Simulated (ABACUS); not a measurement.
# TiRh (Pm-3m) in ABACUS: equation of state, part 2 of 2

ABACUS 3.10.1.

**4. Equation of state, PBE, 14.81 Å³/atom (volume scaled by 0.98)**

Contents of INPUT:

```
INPUT_PARAMETERS
suffix              TiRh
calculation         scf
basis_type          pw
pseudo_dir          ./
symmetry            1
dft_functional      pbe
ecutwfc             89
pseudo_rcut         10
nspin               1
nbands              19
ks_solver           dav
smearing_method     fd
smearing_sigma      0.00367493
scf_thr             1e-08
scf_nmax            100
mixing_type         broyden
mixing_beta         0.7
cal_force           1
cal_stress          1
kpar                4
```

Contents of STRU:

```
ATOMIC_SPECIES
Rh 102.9055 Rh.upf
Ti 47.8670 Ti.upf

LATTICE_CONSTANT
1.8897261246

LATTICE_VECTORS
3.0942939741 0.0000000000 0.0000000000
0.0000000000 3.0942939741 0.0000000000
0.0000000000 0.0000000000 3.0942939741

ATOMIC_POSITIONS
Direct

Rh
0.0
1
0.0000000000 0.0000000000 0.0000000000 1 1 1

Ti
0.0
1
0.5000000000 0.5000000000 0.5000000000 1 1 1
```

Contents of KPT:

```
K_POINTS
0
Gamma
9 9 9 0 0 0
```

On the command line:

```console
$ OMP_NUM_THREADS=1 mpirun -np 4 abacus > log
```

The run converged. Its results:

* Free energy: -4808.1809 eV
* Pressure: 3.2 GPa
* Band gap on the k mesh: none (metal or under the smearing width)

**5. Equation of state, PBE, 15.12 Å³/atom**

INPUT is that of step 4.

STRU, as its differences from that of step 4:

```diff
@@ -8,5 +8,5 @@
 LATTICE_VECTORS
-3.0942939741 0.0000000000 0.0000000000
-0.0000000000 3.0942939741 0.0000000000
-0.0000000000 0.0000000000 3.0942939741
+3.1152020000 0.0000000000 0.0000000000
+0.0000000000 3.1152020000 0.0000000000
+0.0000000000 0.0000000000 3.1152020000
```

KPT is that of step 4.

Potentials or basis: PseudoDojo NC SR 0.4.1 PBE standard, plane waves.

On the command line:

```console
$ OMP_NUM_THREADS=1 mpirun -np 4 abacus > log
```

running log:

```text
ABACUS v3.10.1

               Atomic-orbital Based Ab-initio Computation at UStc

 ------------------------------------------------------------------------------------

 READING GENERAL INFORMATION
                           global_out_dir = OUT.TiRh/
                           global_in_card = INPUT
                               pseudo_dir = ./
                              orbital_dir =
                                    DSIZE = 4
                                    GSIZE = 1

 READING UNITCELL INFORMATION
                                    ntype = 2
                  lattice constant (Bohr) = 1.88973
              lattice constant (Angstrom) = 1

 READING ATOM TYPE 1
                               atom label = Rh
                      L=0, number of zeta = 1
                      L=1, number of zeta = 1
[... 399 lines left out ...]
       2       -39.1042     0.00274348
       3       -28.2838     0.00274348
       4       -28.2838     0.00274348
       5       -28.2838     0.00274348
       6       -15.2544     0.00274348
[... 104 lines left out ...]
       6       -15.2812      0.0329218
[... 11 lines left out ...]
      18        20.2212    4.65261e-17
      19        20.9215    3.85068e-23

[... levels at 3 further k points ...]

------------------------------------------------------------------------------------------
 TOTAL-FORCE (eV/Angstrom)
------------------------------------------------------------------------------------------
                       Rh1         0.0000000000         0.0000000000         0.0000000000
                       Ti1         0.0000000000         0.0000000000         0.0000000000
------------------------------------------------------------------------------------------

----------------------------------------------------------------
 TOTAL-STRESS (KBAR)
----------------------------------------------------------------
        -7.1212065786        -0.0000000000        -0.0000000000
        -0.0000000000        -7.1212065786        -0.0000000000
        -0.0000000000        -0.0000000000        -7.1212065786
----------------------------------------------------------------
 TOTAL-PRESSURE: -7.121207 KBAR

 --------------------------------------------
 !FINAL_ETOT_IS -4808.1855951780917167 eV
 --------------------------------------------
```

stdout:

```text
ABACUS v3.10.1

               Atomic-orbital Based Ab-initio Computation at UStc

%%%%%%%%%%%%%%%%%%%%%%%%%%%%%%%%%%%%%%%%%%%%%%%%%%%%%%%%%%%%%%%%%%%%%%%%%%%%%%%%%%%%%%%%%%%%%%%%%%%%%%%%%
 Warning: the number of valence electrons in pseudopotential > 9 for Rh: [Kr] 4d8 5s1
[... 38 lines left out ...]
 TOTAL-STRESS (KBAR)
----------------------------------------------------------------
        -7.1212065786        -0.0000000000        -0.0000000000
        -0.0000000000        -7.1212065786        -0.0000000000
        -0.0000000000        -0.0000000000        -7.1212065786
----------------------------------------------------------------
 TOTAL-PRESSURE: -7.121207 KBAR
```

Results:

```yaml
Free_energy: -4808.1856 eV
Pressure: -0.7 GPa
Band_gap_on_the_k_mesh: none (metal or under the smearing width)
```

**6. Equation of state, PBE, 15.42 Å³/atom (volume scaled by 1.02)**

INPUT is that of step 5.

STRU, as its differences from that of step 5:

```diff
@@ -8,5 +8,5 @@
 LATTICE_VECTORS
-3.1152020000 0.0000000000 0.0000000000
-0.0000000000 3.1152020000 0.0000000000
-0.0000000000 0.0000000000 3.1152020000
+3.1358330781 0.0000000000 0.0000000000
+0.0000000000 3.1358330781 0.0000000000
+0.0000000000 0.0000000000 3.1358330781
```

KPT is that of step 5.

Potentials or basis: PseudoDojo NC SR 0.4.1 PBE standard, plane waves.

On the command line:

```console
$ OMP_NUM_THREADS=1 mpirun -np 4 abacus > log
```

The run converged. Its results:

| Quantity | Value |
| --- | --- |
| Free energy | -4808.1764 eV |
| Pressure | -4.2 GPa |
| Band gap on the k mesh | none (metal or under the smearing width) |

**7. Equation of state, PBE, 15.72 Å³/atom (volume scaled by 1.04)**

INPUT is that of step 6.

STRU, as its differences from that of step 6:

```diff
@@ -8,5 +8,5 @@
 LATTICE_VECTORS
-3.1358330781 0.0000000000 0.0000000000
-0.0000000000 3.1358330781 0.0000000000
-0.0000000000 0.0000000000 3.1358330781
+3.1561962011 0.0000000000 0.0000000000
+0.0000000000 3.1561962011 0.0000000000
+0.0000000000 0.0000000000 3.1561962011
```

KPT is that of step 6.

On the command line:

```console
$ OMP_NUM_THREADS=1 mpirun -np 4 abacus > log
```

The run converged. Its results:

- Free energy: -4808.1547 eV
- Pressure: -7.3 GPa
- Band gap on the k mesh: none (metal or under the smearing width)

**8. Equation of state, PBE, 16.02 Å³/atom (volume scaled by 1.06)**

INPUT is that of step 7.

STRU, as its differences from that of step 7:

```diff
@@ -8,5 +8,5 @@
 LATTICE_VECTORS
-3.1561962011 0.0000000000 0.0000000000
-0.0000000000 3.1561962011 0.0000000000
-0.0000000000 0.0000000000 3.1561962011
+3.1762999036 0.0000000000 0.0000000000
+0.0000000000 3.1762999036 0.0000000000
+0.0000000000 0.0000000000 3.1762999036
```

KPT is that of step 7.

On the command line:

```console
$ OMP_NUM_THREADS=1 mpirun -np 4 abacus > log
```

It converged, with:

```yaml
Free_energy: -4808.1218 eV
Pressure: -10.1 GPa
Band_gap_on_the_k_mesh: none (metal or under the smearing width)
```

**9. Equation of state, PBE**

Potentials or basis: PseudoDojo NC SR 0.4.1 PBE standard, plane waves.

This step only gathers the single runs of the series.

What came out:

- Equilibrium volume: 15.06 Å³/atom
- Bulk modulus: 187 GPa
- Pressure derivative of the bulk modulus: 4.4

Energy against volume, from the lowest point:
```
volume (Å³/atom)  energy (meV/atom)
          14.209              31.32
          14.511              12.51
          14.813               2.37
          15.116               0.00
          15.418               4.61
          15.720              15.46
          16.023              31.91
```
